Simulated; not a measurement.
# SnPt (P6_3/mmc): notebook

The runs below take SnPt through single point, equation of state, with LDA.

Program: an electronic-structure code. These are calculated values, not measurements. Logs are shortened: lines on timing, memory, paths and dates and some standing lists are left out, and cuts for length are marked.

**1. Starting point**

The structure is hexagonal, space group P6_3/mmc (No. 194). Conventional cell: a = 4.101 Å, b = 4.101 Å, c = 5.441 Å, α = 90.00°, β = 90.00°, γ = 120.00°. Pt (site symmetry -3m) has 2 Pt at 2.72 Å and 6 Sn at 2.73 Å as nearest neighbours. Sn (site symmetry -6m2) is surrounded by 6 Pt at 2.73 Å.

**2. Single point, LDA, 18.63 Å³/atom (volume scaled by 0.94)**

input.yaml reads:

```yaml
crystal:
  lattice:
    - [4.0176744663, 0.0, 0.0]
    - [-2.0088372331, 3.479408152, 0.0]
    - [0.0, 0.0, 5.3294382245]
  atoms:
    - { symbol: Pt, position: [0.0, 0.0, 0.5] }
    - { symbol: Pt, position: [0.0, 0.0, 0.0] }
    - { symbol: Sn, position: [0.6666666667, 0.3333333333, 0.75] }
    - { symbol: Sn, position: [0.3333333333, 0.6666666667, 0.25] }
kpoints:
  mp_grid: { grid: [8, 8, 5] }
scf:
  occupations: { method: fermi_dirac, width: 0.05 }
hamiltonian:
  xc: lda
  pseudopotentials: { kind: all_electron, lapw: { basis_error: 0.002 } }
output:
  forces: true
  stress: true
  eigenvalues: true
```

Potentials or basis: all-electron LAPW, scalar-relativistic.

The run is started by

```bash
$ dft run input.yaml --threads 2 --pin off --max-ram 8192MiB --backend cpu --events-out ev --progress --plain --runs-dir out
```

The program printed:

```text
Warning: RAYON_NUM_THREADS=2 ignored (pool sized by the plan → 2); use --threads N
LAPW: plane waves up to 8.501 Å⁻¹, error target 2.0e-3 eV per atom; small_component_spin mean_spin; Sn in spheres of 1.332 Å, 22 of its electrons in bands, Dirac shells []; Pt in spheres of 1.332 Å, 42 of its electrons in bands, Dirac shells [] (how accurate: hamiltonian.pseudopotentials.lapw.basis_error, Limitations)
Engine: dft, aarch64-unknown-linux-gnu
Pseudopotentials: kind: all_electron
Pseudopotential: Pt, LAPW, valence charge 42, lapw/all_electron/scalar/gaussian/Pt, Koelling and Harmon's equation, gaussian nucleus
Pseudopotential: Sn, LAPW, valence charge 22, lapw/all_electron/scalar/gaussian/Sn, Koelling and Harmon's equation, gaussian nucleus
Functional definition: SPW92
  exchange = slater_x
  correlation = pw_c
Crystal: 4 atoms, lattice volume = 74.501 Å³
Basis set: ecut = 275.35237658167785 eV, 759 PW (Γ), exchange–correlation at level 2
Bands: 77, of which v1, the nominal top of the filled ones, is band 64 counted from 1 (63 counted from 0)
Symmetry: 24 space group operations
Space group: P63/mmc (ITA 194), of the structure as read, at distance tolerance 4.2e-5 Å
k-points: 30 of 320
Non-local potential: Pt, projectors of the file, none
Non-local potential: Sn, projectors of the file, none
Initial density: superposition of atomic densities (chi_scale 0.1, normalization cell, long waves kept (reshape's long-wave potential 0.00 eV rms))
Initial wavefunctions: plane waves of lowest kinetic energy (no species holds an atomic orbital)
Functional: x = slater, c = lda
iter 1 solved again at ethr=2.30e-4 eV; its pass at ethr=1.00e-1 eV (dr2=2.94e-1 eV) is discarded
SCF iter   1: F=—  HF=-1337251.816832 eV  |F-HF|=—  |Δ(HF+E_count)|=         —  Δρ=2.63e-2  dr2=2.96e-1  ethr=2.30e-4  ⟨swp⟩=2.7  Hψ=14792  notcnv=0
preconditioner: auto → Resta (q_TF=auto, 2.986 Å⁻¹)  ε∞=3.5  [insulator: Δε(μ)=0.195 eV  Ē_g=18.972 eV  σ=0.050 eV  W_gap=0.74  n_scr=34 (ndim 8)  ℏωp=29.8 eV  f_vac=0.054  D(μ)=0.52/eV (n_scr^D=0)  ε∞_Penn≈3.5]
SCF iter   2: F=—  HF=-1337251.380609 eV  |F-HF|=—  |Δ(HF+E_count)|=   4.36e-1  Δρ=1.80e-2  dr2=5.21e-1  ethr=2.30e-4  ⟨swp⟩=3.0  Hψ=7093  notcnv=0
preconditioner: auto → LDOS  [insulator: Δε(μ)=0.170 eV  Ē_g=19.240 eV  σ=0.050 eV  W_gap=0.64  n_scr=34 (ndim 8)  ℏωp=29.8 eV  f_vac=0.059  D(μ)=0.94/eV (n_scr^D=2)  ε∞_Penn≈3.4  β→1.0]
iter 3 solved again at ethr=8.75e-6 eV; its pass at ethr=2.30e-4 eV (dr2=1.12e-2 eV) is discarded
SCF iter   3: F=—  HF=-1337251.109959 eV  |F-HF|=—  |Δ(HF+E_count)|=   2.71e-1  Δρ=4.62e-3  dr2=1.12e-2  ethr=8.75e-6  ⟨swp⟩=2.0  Hψ=11673  notcnv=0
SCF iter   4: F=—  HF=-1337251.104463 eV  |F-HF|=—  |Δ(HF+E_count)|=         —  Δρ=1.15e-3  dr2=1.27e-3  ethr=8.75e-6  ⟨swp⟩=2.0  Hψ=6573  notcnv=0
the basis was enlarged: its passes take 288.2 KiB over the memory plan, 2 of 2 planned eigensolver slots
SCF iter   5: F=—  HF=-1337251.101192 eV  |F-HF|=—  |Δ(HF+E_count)|=   3.27e-3  Δρ=3.33e-4  dr2=5.37e-5  ethr=9.93e-7  ⟨swp⟩=2.0  Hψ=6573  notcnv=0
SCF iter   6: F=—  HF=-1337251.101206 eV  |F-HF|=—  |Δ(HF+E_count)|=   1.38e-5  Δρ=6.22e-5  dr2=1.85e-6  ethr=4.19e-8  ⟨swp⟩=2.0  Hψ=6573  notcnv=0
SCF iter   7: F=—  HF=-1337251.101203 eV  |F-HF|=—  |Δ(HF+E_count)|=   3.11e-6  Δρ=1.90e-5  dr2=1.39e-7  ethr=1.44e-9  ⟨swp⟩=2.0  Hψ=6573  notcnv=0
SCF iter   8: F=-1337251.101203 eV  HF=-1337251.101203 eV  |F-HF|=2.56e-9  |Δ(HF+E_count)|=   2.07e-8  Δρ=4.15e-6  dr2=6.65e-9  ethr=1.08e-10  ⟨swp⟩=2.0  Hψ=6575  notcnv=0
SCF 1 converged in 8 iterations: F = -1337251.101203 eV  dr2 = 6.65e-9
SCF converged after 8 iterations
Free energy (F): -1337251.101203 eV
Harris-Foulkes:  -1337251.101203 eV  (|F-HF|=2.56e-9)
Internal energy: -1337251.094478 eV  (E = F + TS)
E sigma→0 (E₀):  -1337251.097840 eV
Entropy (-TS):   -0.006725 eV (-1.681 meV/atom)
Fermi energy:    21.939593 eV
--- Per-component energies (eV) ---
  E_band       = -8282.195511
  E_kinetic    = 1490018.990551
  E_xc         = -27537.684186
  E_electrostatic = -2799732.400843  (all electrons and nuclei)
  E_smearing   = -0.006725  (= −TS)
  E_closure    = 0.000000  (closes the sum)
  E_atoms      = -1337224.763453  (free atoms, spherical and without spin; not in F)
  Σ components = -1337251.101203   (vs F -1337251.101203, Δ=0.00e0)
  Basis errors (estimates in eV, not in F): energy 6.1e-4 per atom: plane waves 5.4e-4 (3.0e-4 summed), levels above the bands 6.1e-110, relativity 1.4e-8, radial functions 6.8e-5, core shells 3.7e-7; eigenvalues (radial functions only) 2.7e-6; not estimated: angular momenta, meshes, grids; target (lapw.basis_error) 2.0e-3; muffin-tin radii Sn 1.332 Å, Pt 1.332 Å
--- Forces (eV/Å), atoms counted from 1 ---
  atom   1  Pt     0.00000000    -0.00000000    -0.00000000
  atom   2  Pt    -0.00000000    -0.00000000     0.00000000
  atom   3  Sn     0.00000000     0.00000000    -0.00000000
  atom   4  Sn    -0.00000000    -0.00000000     0.00000000
  max |Σ_I F_I| component: 9.21e-31 eV/Å
--- Stress (GPa, compression-positive) ---
        8.959015       0.000000       0.000000
       -0.000000       8.959015      -0.000000
        0.000000      -0.000000       9.625688
  P = ⅓ Tr σ = 9.1812 GPa (91.812 kbar)
--- Band table (eV; the first three rows and the last of 30) ---
  k-point 0: bands = ["-281.4093", "-281.4093", "-281.4093", "-281.4093", "-281.4003", "-281.4003", "-281.3618", "-281.3618", "-281.3618", "-281.3618", "-107.1598", "-107.1597", "-77.0888", "-77.0687", "-63.1014", "-63.1003", "-63.0817", "-63.0817", "-63.0813", "-63.0813", "-45.6461", "-45.6438", "-45.6147", "-45.6147", "-45.6127", "-45.6127", "-45.6111", "-45.6111", "-45.5892", "-45.5876", "-45.5876", "-45.5870", "-45.5870", "-45.5870", "-31.5340", "-31.2299", "-31.2299", "-31.1911", "-31.1911", "-31.1410", "0.3263", "0.3263", "0.3821", "0.3821", "0.4091", "0.4110", "0.4110", "0.4316", "0.4553", "0.4553", "9.8348", "15.2055", "15.2305", "15.6613", "16.0659", "16.0659", "17.3436", "17.3436", "18.4042", "18.4042", "19.8274", "19.8274", "23.3195", "23.7294", "23.7294", "25.7519", "26.8596", "27.5758", "27.5758", "28.3981", "28.7038", "28.7038", "30.9744", "31.1604", "31.1604", "32.6506", "33.3206"]
  k-point 1: bands = ["-281.4093", "-281.4093", "-281.4093", "-281.4093", "-281.4003", "-281.4003", "-281.3618", "-281.3618", "-281.3618", "-281.3618", "-107.1598", "-107.1597", "-77.0868", "-77.0706", "-63.1013", "-63.1004", "-63.0816", "-63.0816", "-63.0813", "-63.0813", "-45.6459", "-45.6440", "-45.6147", "-45.6147", "-45.6126", "-45.6126", "-45.6113", "-45.6113", "-45.5890", "-45.5875", "-45.5875", "-45.5873", "-45.5870", "-45.5870", "-31.4972", "-31.2262", "-31.2262", "-31.1948", "-31.1948", "-31.1793", "0.3357", "0.3357", "0.3818", "0.3818", "0.4110", "0.4110", "0.4118", "0.4300", "0.4458", "0.4458", "10.0860", "13.4707", "15.9794", "16.2552", "16.2552", "16.9120", "17.4910", "17.4910", "18.1561", "18.1561", "19.3658", "19.3658", "22.6410", "24.3609", "24.3609", "25.7539", "26.3352", "27.3980", "27.3980", "28.7938", "28.8436", "28.8436", "30.3882", "30.6636", "30.6636", "31.4282", "33.9275"]
  k-point 2: bands = ["-281.4093", "-281.4093", "-281.4093", "-281.4093", "-281.4003", "-281.4003", "-281.3618", "-281.3618", "-281.3618", "-281.3618", "-107.1598", "-107.1598", "-77.0818", "-77.0756", "-63.1010", "-63.1007", "-63.0815", "-63.0815", "-63.0814", "-63.0814", "-45.6453", "-45.6446", "-45.6147", "-45.6147", "-45.6122", "-45.6122", "-45.6117", "-45.6117", "-45.5884", "-45.5878", "-45.5874", "-45.5874", "-45.5872", "-45.5872", "-31.4002", "-31.2788", "-31.2165", "-31.2165", "-31.2045", "-31.2045", "0.3584", "0.3584", "0.3771", "0.3771", "0.4129", "0.4129", "0.4183", "0.4251", "0.4251", "0.4253", "10.8159", "11.9676", "16.7856", "16.7856", "16.8214", "17.5166", "17.5166", "17.5810", "17.9148", "17.9148", "18.5706", "18.5706", "22.4395", "23.8938", "25.6156", "25.6156", "26.7569", "26.7569", "27.4705", "28.8349", "29.2101", "29.2101", "29.6368", "29.7778", "29.8134", "29.8134", "36.0355"]
  k-point 29: bands = ["-281.4093", "-281.4093", "-281.4093", "-281.4093", "-281.4003", "-281.4003", "-281.3618", "-281.3618", "-281.3618", "-281.3618", "-107.1598", "-107.1598", "-77.0818", "-77.0756", "-63.1009", "-63.1009", "-63.0816", "-63.0816", "-63.0815", "-63.0815", "-45.6453", "-45.6446", "-45.6147", "-45.6147", "-45.6122", "-45.6122", "-45.6117", "-45.6117", "-45.5884", "-45.5878", "-45.5874", "-45.5874", "-45.5872", "-45.5872", "-31.3996", "-31.2785", "-31.2194", "-31.2185", "-31.2072", "-31.2064", "0.3552", "0.3687", "0.3690", "0.3972", "0.4088", "0.4116", "0.4235", "0.4256", "0.4633", "0.4638", "13.2822", "13.3393", "15.5427", "16.1204", "16.3837", "17.0918", "17.4935", "17.7439", "18.0022", "18.3964", "18.4636", "18.6759", "19.8697", "20.3039", "20.8511", "21.6451", "27.4405", "27.7461", "29.2185", "29.4139", "30.5560", "31.5610", "31.8270", "32.1506", "33.0054", "33.6130", "34.4811"]
```

Run time: 23 s. Hardware: 2 threads of Arm Neoverse V2, shared host; peak memory 0.59 GiB.

What came out:

| Property | Result |
| --- | --- |
| Free energy | -1337251.1012 eV |
| Pressure | 9.2 GPa |
| Band gap on the k mesh | none (metal or under the smearing width) |

**3. Single point, LDA, 19.02 Å³/atom (volume scaled by 0.96)**

input.yaml, as its differences from that of step 2:

```diff
@@ -2,5 +2,5 @@
   lattice:
-    - [4.0176744663, 0.0, 0.0]
-    - [-2.0088372331, 3.479408152, 0.0]
-    - [0.0, 0.0, 5.3294382245]
+    - [4.0459688807, 0.0, 0.0]
+    - [-2.0229844403, 3.5039118336, 0.0]
+    - [0.0, 0.0, 5.3669707162]
   atoms:
```

Potentials or basis: all-electron LAPW, scalar-relativistic.

The run is started by

```bash
$ dft run input.yaml --threads 2 --pin off --max-ram 8192MiB --backend cpu --events-out ev --progress --plain --runs-dir out
```

Run time: 23 s. Hardware: 2 threads of Arm Neoverse V2, shared host; peak memory 0.6 GiB.

It converged, with:

- Free energy: -1337251.1712 eV
- Pressure: 5.1 GPa
- Band gap on the k mesh: none (metal or under the smearing width)

**4. Single point, LDA, 19.42 Å³/atom (volume scaled by 0.98)**

input.yaml, as its differences from that of step 3:

```diff
@@ -2,5 +2,5 @@
   lattice:
-    - [4.0459688807, 0.0, 0.0]
-    - [-2.0229844403, 3.5039118336, 0.0]
-    - [0.0, 0.0, 5.3669707162]
+    - [4.0738729961, 0.0, 0.0]
+    - [-2.036936498, 3.5280775064, 0.0]
+    - [0.0, 0.0, 5.403985477]
   atoms:
```

The run is started by

```bash
$ dft run input.yaml --threads 2 --pin off --max-ram 8192MiB --backend cpu --events-out ev --progress --plain --runs-dir out
```

It took 24 s on 2 threads of Arm Neoverse V2, shared host; peak memory 0.59 GiB.

The run converged. Its results:

- Free energy: -1337251.2031 eV
- Pressure: 1.4 GPa
- Band gap on the k mesh: none (metal or under the smearing width)

**5. Single point, LDA, 19.81 Å³/atom**

input.yaml, as its differences from that of step 4:

```diff
@@ -2,5 +2,5 @@
   lattice:
-    - [4.0738729961, 0.0, 0.0]
-    - [-2.036936498, 3.5280775064, 0.0]
-    - [0.0, 0.0, 5.403985477]
+    - [4.1014, 0.0, 0.0]
+    - [-2.0507, 3.5519165911, 0.0]
+    - [0.0, 0.0, 5.4405]
   atoms:
```

The run is started by

```bash
$ dft run input.yaml --threads 2 --pin off --max-ram 8192MiB --backend cpu --events-out ev --progress --plain --runs-dir out
```

Wall time 23 s (2 threads of Arm Neoverse V2, shared host); peak memory 0.59 GiB.

The run converged. Its results:

```
Free energy            : -1337251.2012 eV
Pressure               : -1.7 GPa
Band gap on the k mesh : none (metal or under the smearing width)
```

**6. Single point, LDA, 20.21 Å³/atom (volume scaled by 1.02)**

input.yaml, as its differences from that of step 5:

```diff
@@ -2,5 +2,5 @@
   lattice:
-    - [4.1014, 0.0, 0.0]
-    - [-2.0507, 3.5519165911, 0.0]
-    - [0.0, 0.0, 5.4405]
+    - [4.128562381, 0.0, 0.0]
+    - [-2.0642811905, 3.5754399031, 0.0]
+    - [0.0, 0.0, 5.4765308514]
   atoms:
```

Potentials or basis: all-electron LAPW, scalar-relativistic.

The run is started by

```bash
$ dft run input.yaml --threads 2 --pin off --max-ram 8192MiB --backend cpu --events-out ev --progress --plain --runs-dir out
```

Run time: 23 s. Hardware: 2 threads of Arm Neoverse V2, shared host; peak memory 0.59 GiB.

The run converged. Its results:

```yaml
Free_energy: -1337251.1697 eV
Pressure: -4.6 GPa
Band_gap_on_the_k_mesh: none (metal or under the smearing width)
```

**7. Single point, LDA, 20.61 Å³/atom (volume scaled by 1.04)**

input.yaml, as its differences from that of step 6:

```diff
@@ -2,5 +2,5 @@
   lattice:
-    - [4.128562381, 0.0, 0.0]
-    - [-2.0642811905, 3.5754399031, 0.0]
-    - [0.0, 0.0, 5.4765308514]
+    - [4.1553719788, 0.0, 0.0]
+    - [-2.0776859894, 3.5986576959, 0.0]
+    - [0.0, 0.0, 5.5120937365]
   atoms:
```

The run is started by

```bash
$ dft run input.yaml --threads 2 --pin off --max-ram 8192MiB --backend cpu --events-out ev --progress --plain --runs-dir out
```

It took 23 s on 2 threads of Arm Neoverse V2, shared host; peak memory 0.59 GiB.

The run converged. Its results:

```
Free energy            : -1337251.1120 eV
Pressure               : -7.0 GPa
Band gap on the k mesh : none (metal or under the smearing width)
```

**8. Single point, LDA, 21.00 Å³/atom (volume scaled by 1.06)**

input.yaml, as its differences from that of step 7:

```diff
@@ -2,5 +2,5 @@
   lattice:
-    - [4.1553719788, 0.0, 0.0]
-    - [-2.0776859894, 3.5986576959, 0.0]
-    - [0.0, 0.0, 5.5120937365]
+    - [4.1818400299, 0.0, 0.0]
+    - [-2.0909200149, 3.6215797005, 0.0]
+    - [0.0, 0.0, 5.5472035604]
   atoms:
```

The run is started by

```bash
$ dft run input.yaml --threads 2 --pin off --max-ram 8192MiB --backend cpu --events-out ev --progress --plain --runs-dir out
```

It took 22 s on 2 threads of Arm Neoverse V2, shared host; peak memory 0.59 GiB.

The run converged. Its results:

- Free energy: -1337251.0314 eV
- Pressure: -9.2 GPa
- Band gap on the k mesh: none (metal or under the smearing width)

**9. Equation of state, LDA**

Potentials or basis: all-electron LAPW, scalar-relativistic.

No new run: the results of the series are fitted here.

What came out:

| Property | Result |
| --- | --- |
| Equilibrium volume | 19.59 Å³/atom |
| Bulk modulus at fixed shape and positions | 159 GPa |
| Pressure derivative of the bulk modulus | 5.3 |

Energy against volume, from the lowest point:
```tsv
volume (Å³/atom)	energy (meV/atom)
18.625	25.47
19.022	7.96
19.418	0.00
19.814	0.47
20.210	8.35
20.607	22.77
21.003	42.92
```

Caveat: the cell was scaled at fixed shape and fractional positions, which overstates the stiffness of a crystal with free parameters, most of all of layers and chains. The run has no spin-orbit coupling, so splittings on Pt are missing.
